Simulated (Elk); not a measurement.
## One run on HfCo (Pm-3m): spin–orbit coupling with moments along z; Kerr spectrum broadened by 0.5 eV

These are results of DFT, PBE, all-electron APW+lo, Dirac cores, scalar-relativistic bands with second-variational spin-orbit coupling (Elk 11.2.3 with local patches), not measurements.

Command: `OMP_NUM_THREADS=2 elk`

```
tasks
  0
  15

xctype
  20

rgkmax
  7.5

gmaxvr
  14.0

lmaxapw
  9

lmaxo
  7

lmaxi
  2

nrmtscf
  1.5

nempty
  14

epspot
  1e-06

epsengy
  1e-05

maxscl
  160

lradstp
  4

swidth
  0.0018375

reducebf
  0.5

spinpol
  .true.

cmagz
  .true.

spinorb
  .true.

sppath
  './'

avec
  5.97909345832 0.00000000000 0.00000000000
  0.00000000000 5.97909345832 0.00000000000
  0.00000000000 0.00000000000 5.97909345832

atoms
  2
  'Hf.in'
  1
  0.500000000000 0.500000000000 0.500000000000   0.00000 0.00000 0.00000
  'Co.in'
  1
  0.000000000000 0.000000000000 0.000000000000   0.00000 0.00000 -0.50000

ngridk
  8 8 8

wplot
  90 100 1
  0 0.33
```

Muffin-tin radii in the species files: Co 2.20, Hf 2.57 bohr. Elk works in atomic units; in this build a moment starts against its seed field.

Run 2 in the same folder changes elk.in so:

```diff
 tasks
-  0
+  1
   15
+  120
 
 epspot
-  1e-06
+  0.0001
 
 epsengy
-  1e-05
+  0.001
 
 maxscl
-  160
+  25
 
 ngridk
-  8 8 8
+  12 12 12
```

Run 3 in the same folder changes elk.in so:

```diff
 tasks
-  1
-  15
-  120
+  122
 
 swidth
-  0.0018375
+  0.018375
 
 spinorb
+  .true.
+
+intraband
   .true.
```

LSJ.OUT:

```
Expectation values are computed only over the muffin-tin

Species : 1 (Hf)
 atom : 1
  L :   0.7136413856E-18 -0.1140227695E-17  0.2429240612E-02
  S :  -0.2903659213E-19 -0.5183237795E-19 -0.3095109839E-01
  J :   0.6846047935E-18 -0.1192060073E-17 -0.2852185778E-01

Species : 2 (Co)
 atom : 1
  L :   0.3745309978E-17 -0.1447143823E-17  0.6304688516E-01
  S :   0.3298301913E-19 -0.1389518996E-19  0.5099316569    
  J :   0.3778292997E-17 -0.1461039012E-17  0.5729785421
```

PLASMA_11.OUT:

```
  0.1792543634     : plasma frequency
```

INFO.OUT of the last self-consistent run:

```
┌─────────────────────────┐
│ Elk code version 11.2.3 │
└─────────────────────────┘

All units are atomic (Hartree, Bohr, etc.)

┌──────────────────────────────────────────┐
│ Ground-state run resuming from STATE.OUT │
└──────────────────────────────────────────┘

Lattice vectors :
   5.979093458       0.000000000       0.000000000
   0.000000000       5.979093458       0.000000000
   0.000000000       0.000000000       5.979093458

Reciprocal lattice vectors :
   1.050859190       0.000000000       0.000000000
   0.000000000       1.050859190       0.000000000
   0.000000000       0.000000000       1.050859190

Unit cell volume      :    213.7499519
Brillouin zone volume :    1.160469096

Muffin-tin inner radius fraction :   0.1000000000E-01

Nuclei treated as point charges

Species : 1 (Hf)
 parameters loaded from : Hf.in
 name : hafnium
 nuclear charge    :   -72.00000000
 electronic charge :    72.00000000
 atomic mass :    325367.3659
 muffin-tin radius :    2.570000000
 number of radial points in muffin-tin :   1049
 inner part over the whole radius :   0.9774325298E-02
 number on inner part of muffin-tin    :    757
 approximate nuclear radius :   0.1000320365E-03
 number of mesh points to nuclear radius :    408
 atomic positions (lattice), magnetic fields (Cartesian) :
  1 :   0.00000000  0.00000000  0.00000000    0.00000000  0.00000000  0.00000000

Species : 2 (Co)
 parameters loaded from : Co.in
 name : cobalt
 nuclear charge    :   -27.00000000
 electronic charge :    27.00000000
 atomic mass :    107428.6517
 muffin-tin radius :    2.200000000
 number of radial points in muffin-tin :    749
 inner part over the whole radius :   0.9951974971E-02
 number on inner part of muffin-tin    :    533
 approximate nuclear radius :   0.7243775530E-04
 number of mesh points to nuclear radius :    265
 atomic positions (lattice), magnetic fields (Cartesian) :
  1 :   0.50000000  0.50000000  0.50000000    0.00000000  0.00000000  0.00000000

Total number of atoms per unit cell :    2
Total muffin-tin volume :    115.7052470
 ratio of muffin-tin to unit cell volume :   0.5413112189

Spin treatment :
 spin-polarised
 spin-orbit coupling
 global magnetic field (Cartesian) :    0.000000000       0.000000000       0.000000000
 collinear magnetisation in z-direction

Number of Bravais lattice symmetries :   48
Number of crystal symmetries         :    8
Crystal has inversion symmetry
Real symmetric eigensolver will be used

k-point grid :     12    12    12
k-point offset :    0.000000000       0.000000000       0.000000000
k-point set is reduced with full crystal symmetry group
Total number of k-points :      266

Muffin-tin radius times maximum |G+k| :    7.500000000
 using average radius
Maximum |G+k| for APW functions       :    3.144654088
Maximum (1/2)|G+k|²                   :    4.944424667
Maximum |G| for potential and density :    14.00000000
Constant for pseudocharge density :    9
 order of it for each species :   16  16
 order of it for pair densities of each species (exact exchange by exxq0 0: 17) :   13   9
Radial integration step length :    4

G-vector grid sizes :     27    27    27
Number of G-vectors :     9843

Maximum angular momentum used for
 APW functions            :    9
 outer part of muffin-tin :    7
 inner part of muffin-tin :    2

Total nuclear charge    :   -99.00000000
Total core charge       :    58.00000000
Total valence charge    :    41.00000000
Total excess charge     :    0.000000000
Total electronic charge :    99.00000000

Effective Wigner radius, rₛ :   0.8017901942

Number of empty states         :     28
Total number of valence states :     98
Total number of core states    :     58

Third-order local-orbitals added for an l without core states : T
Total number of local-orbitals :     56

Exchange-correlation functional :     20     0     0
 Perdew-Burke-Ernzerhof, Phys. Rev. Lett. 77, 3865 (1996)
 gradient requirement :    1
 generalised gradient approximation (GGA)

Smearing type :    3
 Fermi-Dirac
Smearing width :   0.1837500000E-02
Effective electronic temperature (K) :    580.2366081

Mixing type :    3
 Broyden mixing, J. Phys. A: Math. Gen. 17, L317 (1984)

Potential read in from STATE.OUT

┌──────────────────────────────┐
│ Self-consistent loop started │
└──────────────────────────────┘

┌─────────────────┐
│ Loop number : 1 │
└─────────────────┘

Energies :
 Fermi                       :     0.37754149710246
 sum of occupied eigenvalues :     -10031.451602231
 electron kinetic            :      18303.091092515
 core electron kinetic       :      17628.971093385
 Coulomb                     :     -34424.811190252
 Coulomb potential           :     -27851.527009293
 nuclear-nuclear             :     -1663.7026319627
 electron-nuclear            :     -37709.634514653
 Hartree                     :      4948.5259563637
 Madelung                    :     -20499.047685605
 xc potential                :     -482.98463572252
 xc effective B-field        :    -0.30738724294898E-01
 external B-field            :      0.0000000000000
 exchange                    :     -364.01721274119
 correlation                 :     -5.6135404690731
 electron entropic           :    -0.46907844703433E-03
 total energy                :     -16491.351320026
 (external B-field energy excluded from total)

Density of states at Fermi energy :    41.61667435
 (states/Hartree/unit cell)

Estimated indirect band gap :   0.1755539626E-04
 from k-point 38 to k-point 50
Estimated direct band gap   :   0.2509852221E-02
 at k-point 114

Charges :
 core                        :    58.00000000
 valence                     :    41.00000000
 interstitial                :    3.321545151
 muffin-tins (core leakage)
  species : 1 (Hf)
   atom 1                    :    69.91111851     (  0.8777362126E-06)
  species : 2 (Co)
   atom 1                    :    25.76733634     (  0.1310080164E-02)
 total in muffin-tins        :    95.67845485
 total calculated charge     :    98.99866699
 total charge                :    99.00000000
 error                       :   0.1333012611E-02

Moments :
 interstitial                :  -0.5786593123E-01
 muffin-tins
  species : 1 (Hf)
   atom 1                    :  -0.6859379476E-01
  species : 2 (Co)
   atom 1                    :    1.045636935
 total in muffin-tins        :   0.9770431405
 total moment                :   0.9191772093

┌─────────────────┐
│ Loop number : 2 │
└─────────────────┘

Energies :
 Fermi                       :     0.37753835310257
 sum of occupied eigenvalues :     -10031.451178326
 electron kinetic            :      18303.090479054
 core electron kinetic       :      17628.970177142
 Coulomb                     :     -34424.811776340
 Coulomb potential           :     -27851.527729431
 nuclear-nuclear             :     -1663.7026319627
 electron-nuclear            :     -37709.634977676
 Hartree                     :      4948.5258332991
 Madelung                    :     -20499.047911624
 xc potential                :     -482.98289539778
 xc effective B-field        :    -0.30730015400793E-01
 external B-field            :      0.0000000000000
 exchange                    :     -364.01732547863
 correlation                 :     -5.6135404769491
 electron entropic           :    -0.46929028286761E-03
 total energy                :     -16491.352632531
 (external B-field energy excluded from total)

Density of states at Fermi energy :    41.63762965
 (states/Hartree/unit cell)

Estimated indirect band gap :   0.2800422925E-04
 from k-point 38 to k-point 50
Estimated direct band gap   :   0.2501422143E-02
 at k-point 114

Charges :
 core                        :    58.00000000
 valence                     :    41.00000000
 interstitial                :    3.321482810
 muffin-tins (core leakage)
  species : 1 (Hf)
   atom 1                    :    69.91099380     (  0.8777477873E-06)
  species : 2 (Co)
   atom 1                    :    25.76752339     (  0.1310075512E-02)
 total in muffin-tins        :    95.67851719
 total calculated charge     :    98.99866699
 total charge                :    99.00000000
 error                       :   0.1333007053E-02

Moments :
 interstitial                :  -0.5784828780E-01
 muffin-tins
  species : 1 (Hf)
   atom 1                    :  -0.6856071237E-01
  species : 2 (Co)
   atom 1                    :    1.045494212
 total in muffin-tins        :   0.9769335001
 total moment                :   0.9190852123

RMS change in Kohn-Sham potential (target) :   0.5765228386E-03 (  0.1000000000E-03)
Absolute change in total energy (target)   :   0.1312505621E-02 (  0.1000000000E-02)

[... loops left out ...]

┌──────────────────┐
│ Loop number : 12 │
└──────────────────┘

Energies :
 Fermi                       :     0.37748070765743
 sum of occupied eigenvalues :     -10031.437565278
 electron kinetic            :      18303.082746965
 core electron kinetic       :      17628.973093708
 Coulomb                     :     -34424.803464831
 Coulomb potential           :     -27851.552374755
 nuclear-nuclear             :     -1663.7026319627
 electron-nuclear            :     -37709.594717982
 Hartree                     :      4948.4938851139
 Madelung                    :     -20499.027277453
 xc potential                :     -482.93860192122
 xc effective B-field        :    -0.29382295988227E-01
 external B-field            :      0.0000000000000
 exchange                    :     -364.01669308876
 correlation                 :     -5.6135900650758
 electron entropic           :    -0.49754284323576E-03
 total energy                :     -16491.351498563
 (external B-field energy excluded from total)

Density of states at Fermi energy :    44.39064491
 (states/Hartree/unit cell)

Estimated indirect band gap :   0.1339827563E-03
 from k-point 266 to k-point 152
Estimated direct band gap   :   0.3256252342E-02
 at k-point 50

Charges :
 core                        :    58.00000000
 valence                     :    41.00000000
 interstitial                :    3.321078259
 muffin-tins (core leakage)
  species : 1 (Hf)
   atom 1                    :    69.90866906     (  0.8778992040E-06)
  species : 2 (Co)
   atom 1                    :    25.77025268     (  0.1310648698E-02)
 total in muffin-tins        :    95.67892174
 total calculated charge     :    98.99866677
 total charge                :    99.00000000
 error                       :   0.1333227587E-02

Moments :
 interstitial                :  -0.5358322411E-01
 muffin-tins
  species : 1 (Hf)
   atom 1                    :  -0.6235673701E-01
  species : 2 (Co)
   atom 1                    :    1.022275874
 total in muffin-tins        :   0.9599191366
 total moment                :   0.9063359125

RMS change in Kohn-Sham potential (target) :   0.9862913280E-04 (  0.1000000000E-03)
Absolute change in total energy (target)   :   0.2274384242E-03 (  0.1000000000E-02)

Convergence targets achieved

┌──────────────────┐
│ Loop number : 13 │
└──────────────────┘

Energies :
 Fermi                       :     0.37748450250487
 sum of occupied eigenvalues :     -10031.437567861
 electron kinetic            :      18303.081636754
 core electron kinetic       :      17628.972954120
 Coulomb                     :     -34424.802609169
 Coulomb potential           :     -27851.552109260
 nuclear-nuclear             :     -1663.7026319627
 electron-nuclear            :     -37709.593465517
 Hartree                     :      4948.4934883112
 Madelung                    :     -20499.026554538
 xc potential                :     -482.93786752453
 xc effective B-field        :    -0.29243181576359E-01
 external B-field            :      0.0000000000000
 exchange                    :     -364.01654258367
 correlation                 :     -5.6135961777225
 electron entropic           :    -0.50060271804964E-03
 total energy                :     -16491.351611778
 (external B-field energy excluded from total)

Density of states at Fermi energy :    44.69377596
 (states/Hartree/unit cell)

Estimated indirect band gap :   0.1219695651E-03
 from k-point 153 to k-point 152
Estimated direct band gap   :   0.3262961880E-02
 at k-point 50

Charges :
 core                        :    58.00000000
 valence                     :    41.00000000
 interstitial                :    3.321050895
 muffin-tins (core leakage)
  species : 1 (Hf)
   atom 1                    :    69.90870915     (  0.8778938394E-06)
  species : 2 (Co)
   atom 1                    :    25.77023995     (  0.1310687290E-02)
 total in muffin-tins        :    95.67894910
 total calculated charge     :    98.99866676
 total charge                :    99.00000000
 error                       :   0.1333237869E-02

Moments :
 interstitial                :  -0.5316497387E-01
 muffin-tins
  species : 1 (Hf)
   atom 1                    :  -0.6189666508E-01
  species : 2 (Co)
   atom 1                    :    1.019850791
 total in muffin-tins        :   0.9579541259
 total moment                :   0.9047891521

┌──────────────────────────────┐
│ Self-consistent loop stopped │
└──────────────────────────────┘

Warning : core states of species 2 leak from the muffin-tin :   0.1310687290E-02

Wrote STATE.OUT
```

Site moments (μB): Hf1 -0.06, Co2 1.02. Cell moment 0.90 μB.

Elk makes no search for lower states. An unnamed-code run of the same cell ends with similar spin moments, but no second code checked the orbital moments or the optical spectrum, which moves with the basis, the empty states and the mesh. Elk adds the coupling by second variation, which makes splittings of heavy p states low. The magnetic state is the one that this cell and start allow. It needn't be the compound's measured order, which may need a larger cell or be absent.

It took 7.5 min on 2 threads of Arm Neoverse V1 (shared host), peak memory 0.31 GiB.
